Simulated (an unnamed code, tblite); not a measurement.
# K$_{3}$ClO with GFN1-xTB from a Python script

These are simulated results from tblite 0.8.0, not measurements. The cell began as a database structure and was relaxed with r2SCAN in plane waves (unnamed code). It may be hypothetical. All runs are without spin polarisation.

It is cubic, Pm-3m (No. 221); conventional cell a = 5.138 Å, 27.13 Å³ an atom. K has 2 O at 2.57 Å and 4 Cl at 3.63–3.64 Å; Cl has 12 K at 3.63–3.64 Å; O has 6 K at 2.57 Å.

tblite solves periodic systems at the zone centre alone, so the script builds a cluster of 2×2×2 conventional cells (40 atoms), which folds in a coarse mesh of k points.

The script, run.py:

```python
import json
from ase import Atoms
from ase.build import make_supercell
from ase.units import Bohr, GPa, Hartree
from tblite.interface import Calculator

atoms = Atoms(['K', 'K', 'K', 'Cl', 'O'],
              cell=[[5.13809631, 0.0, 0.02044137], [0.0, 5.13822695, 0.0], [-0.02046041, 0.0, 5.13815839]],
              scaled_positions=[[0.014128593, 0.0, 0.500038449], [0.014265579, 0.5, 1.000109182], [0.51444682, 0.0, -0.000112239], [0.514932996, 0.5, 0.499930551], [0.014528012, 0.0, 3.4056e-05]],
              pbc=True)
cluster = make_supercell(atoms, [[0, 0, -2], [0, -2, 0], [-2, 0, 0]])
calc = Calculator('GFN1-xTB', cluster.numbers, cluster.positions / Bohr, lattice=cluster.cell[:] / Bohr, periodic=cluster.pbc)
calc.set('temperature', 0.02 / Hartree)
calc.set('max-iter', 150)
res = calc.singlepoint()
levels = res.get('orbital-energies') * Hartree
nv = round(res.get('orbital-occupations').sum() / 2)
cells = len(cluster) // len(atoms)
out = {'energy_per_cell': res.get('energy') * Hartree / cells, 'homo': levels[nv - 1], 'lumo': levels[nv],
       'stress': (-res.get('virial') * Hartree / cluster.get_volume() / GPa).tolist(), 'charges': res.get('charges')[:len(atoms)].tolist(), 'electrons': 2 * nv / cells}
json.dump(out, open('results.json', 'w'))
for key, value in out.items():
    print(key, value)
```

Command: `python run.py`.

The log:

```
------------------------------------------------------------
  cycle        total energy    energy error   density error
------------------------------------------------------------
      1     -78.23326610016  -7.8239092E+01   8.0042985E-01
      2      165.6815294461   2.4391480E+02   1.1509971E+00
      3     -46.61415945354  -2.1229569E+02   6.2631411E-01
      4     -50.79911828642  -4.1849588E+00   4.9856207E-01
      5     -63.55907797699  -1.2759960E+01   3.4307544E-01
      6     -67.84242494065  -4.2833470E+00   3.0171695E-01
      7     -70.13548440910  -2.2930595E+00   2.8272557E-01
      8     -79.87009947048  -9.7346151E+00   1.1083940E-01
      9     -79.01960236696   8.5049710E-01   1.2670637E-01
     10     -79.17692927701  -1.5732691E-01   1.2352979E-01
     11     -81.16038494465  -1.9834557E+00   7.9550319E-02
     12     -81.39137732143  -2.3099238E-01   5.9052956E-02
     13     -80.22015458705   1.1712227E+00   8.5594451E-02
     14     -80.31912433264  -9.8969746E-02   8.2340118E-02
     15     -81.11648934696  -7.9736501E-01   5.1832526E-02
     16     -81.37598357567  -2.5949423E-01   2.4252684E-02
     17     -81.30088882305   7.5094753E-02   3.1039997E-02
     18     -81.07986054471   2.2102828E-01   4.5578625E-02
     19     -80.95970593136   1.2015461E-01   5.1657723E-02
     20     -81.15573608314  -1.9603015E-01   3.9497415E-02
     21     -81.39800844095  -2.4227236E-01   9.0701449E-03
     22     -81.30413874151   9.3869699E-02   2.4781748E-02
     23     -81.39935695312  -9.5218212E-02   5.2929616E-03
     24     -81.37682483658   2.2532117E-02   1.2217943E-02
     25     -81.40022842391  -2.3403587E-02   1.7152723E-03
     26     -81.39668218923   3.5462347E-03   4.6985182E-03
     27     -81.40015290621  -3.4707170E-03   7.0216725E-04
     28     -81.39987805528   2.7485092E-04   1.4640971E-03
     29     -81.40022985839  -3.5180311E-04   2.7050783E-04
     30     -81.40022398218   5.8762123E-06   3.5317160E-04
     31     -81.40024637211  -2.2389932E-05   3.9714791E-05
     32     -81.40024665743  -2.8531537E-07   1.9546693E-05
------------------------------------------------------------

energy_per_cell -276.8766917842446
homo 13.58360599563707
lumo 13.583607319904406
stress [[-0.5359809119397826, -0.0001849478950323864, -0.00025170100990644823], [-0.00018494789503240686, -0.5353712847241019, -0.00022929777988762515], [-0.00025170100990656657, -0.00022929777988765185, -0.5351798913409691]]
charges [0.5629157849605556, 0.5625162371988994, 0.5625966245638133, -0.6336299583463291, -1.0534745512409138]
electrons 16.0
```

The cycle table is in hartree for the whole cluster, and the lines after it are in eV (the energy for one cell). The printed stress is in GPa and positive in compression, and the pressure is its mean diagonal.

GFN1-xTB gives no gap at the points read. On the same cell, plane-wave PBE (unnamed code, 6×6×6 k points and the special points) gives a gap of 1.03 eV and r2SCAN a gap of 1.43 eV; on shared hosts these took about 31 and 73 core-seconds on the 5-atom cell. Semilocal gaps usually lie below measured ones. This method closes a gap that PBE finds, a failure in kind.

The same script was run on cells scaled at fixed shape and fractional coordinates:

```tsv
volume (Å³/atom)	energy (meV/atom)	pressure (GPa, positive in compression)	gap (eV)
23.87	24.3	3.56	0.00
25.50	2.0	1.04	0.00
27.13	0.0	-0.54	0.00
28.76	10.1	-1.42	0.00
30.39	22.9	-1.96	0.00
```

A Birch-Murnaghan fit puts the minimum at 26.41 Å³/atom, 2.7 % below the given cell, with a bulk modulus of 22.8 GPa at fixed shape.

xTB was fitted mostly to molecules, and a small cluster samples few k points, so gaps, pressures and kinks along a curve can be far from a solid's.
